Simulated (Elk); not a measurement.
Li: energy less reference against radius times cutoff

All results are calculated (Elk 11.2.3 patched). All-electron APW+lo DFT of a crystal at fixed atoms; convergence with one numerical setting: free energy less that at the reference value of the setting, and other results at the setting.

Structure of every row (space group Fm-3m, No. 225):
```
cell vectors (Å)
   0.0000     2.2020     2.2020
   2.2020     0.0000     2.2020
   2.2020     2.2020     0.0000
atoms (fractions of the cell vectors)
Li  0.00000  0.00000  0.00000
```

Settings of every row: method all-electron APW+lo; functional PBE; relativity scalar; k mesh 11x11x11; filling fermi-dirac; smearing width 0.0272 eV; density cutoff 16 1/bohr; wave l max 10; potential l max 7; inner l max 3; radial mesh scale 2; empty states per atom 8; radial step 4; loop limit 120; potential tolerance 1e-06 hartree; point nuclei yes; added local orbitals none; energy tolerance 1e-05 hartree; reference radius times cutoff 10.

Atom:
| element | start moment (sign of the seed field) | sphere radius (Å) |
| --- | --- | --- |
| Li | 0 | 0.9525 |

Limits: convergence sweep.

| row | radius times cutoff | energy less reference (meV/atom) |
| --- | --- | --- |
| 1 | 4 | 151.47 |
| 2 | 5.5 | 14.82 |
| 3 | 7 | ? |
| 4 | 8 | 0.21 |
| 5 | 8.5 | 0.09 |
| 6 | 10 | 0 |

Question: what energy less reference should row 3 give?

Worked fit of energy less reference. Measure energy less reference from the row at the highest cutoff, 0.00 meV/atom, and take the logarithm of what remains: 4 → 5.02, 5.5 → 2.70, 8 → -1.56, 8.5 → -2.41. A straight line through these is ln|rest| = 11.724 − 1.66 × cutoff, so the rest falls by a factor of e every 0.602 ; from 4 rows that is a rough guide, not a law, and the row at the highest cutoff isn't the limit itself. At 7  the line gives ln|rest| = 0.104, a rest of 1.11 meV/atom, and so 0.00 + 1.11 = 1.11 meV/atom.

The calculation gave 1.19 meV/atom. The fit lies 0.08 meV/atom (6.7 % of the value, 0.053 % of the column's range) below it; its largest miss of a shown row is 9.95 meV/atom.

Cost: 6 timed runs behind this needed 3.4 to 37 s of wall time each (median 16 s), on one thread of Arm Neoverse N1 or Arm Neoverse V1 (where recorded). Some hosts were shared, so the times are rough.
